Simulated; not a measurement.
## What DFT gives for Cs3AuO

```
CELL_PARAMETERS angstrom
7.78007 0.00000 0.00000
-3.89004 6.73774 0.00000
0.00000 0.00000 7.01498
ATOMIC_POSITIONS crystal
Au 0.66670 0.33330 0.25000
Au 0.33340 0.66670 0.75000
O 0.00000 0.00000 0.00000
O 0.00000 0.00000 0.50000
Cs 0.15980 0.31960 0.25000
Cs 0.84020 0.15980 0.75000
Cs 0.68040 0.84020 0.25000
Cs 0.84020 0.68040 0.75000
Cs 0.15980 0.84020 0.25000
Cs 0.31960 0.15980 0.75000
```

Method: r2SCAN, no spin polarisation; PAW, plane waves to 500 eV, 4×4×4 Γ-centred mesh, fermi-dirac occupations (width 0.0856 eV), atoms fixed.

Q: What do density and ELF say about some of the short contacts?

A: O–Cs at 2.78 Å: least valence density 0.20 e/Å³ and ELF 0.11 there, a closed-shell (ionic or weak) contact. Au–Cs at 3.89 Å: least valence density 0.05 e/Å³ and ELF 0.04 there. Both are smooth PAW fields, read partly inside the augmentation spheres.

Q: Metal or insulator? Give the gap.

A: The gap is 1.79 eV, indirect (the least direct gap found is 1.80 eV).

Q: Which element gives electrons and which takes them?

A: Bader charges in e: Cs +0.74, Au -0.82, O -1.41. In the mean Cs gives up most and O takes most.

Q: Which atom feels the largest force, and which way?

A: The largest is on Cs5 (and as large on other atoms): 0.11 eV/Å, components (0.00, 0.11, 0.00). It makes 141° with the line to a nearest neighbour, O3 at 2.78 Å, pointing away from it.

Origin: a database entry at a rescaled volume. Caveats: no spin-orbit coupling, which can shift this gap by tenths of an eV.

Run time: the run behind this (10 atoms in its input) took 3.3 min of wall time on one thread (processor not recorded). The program was a development build.
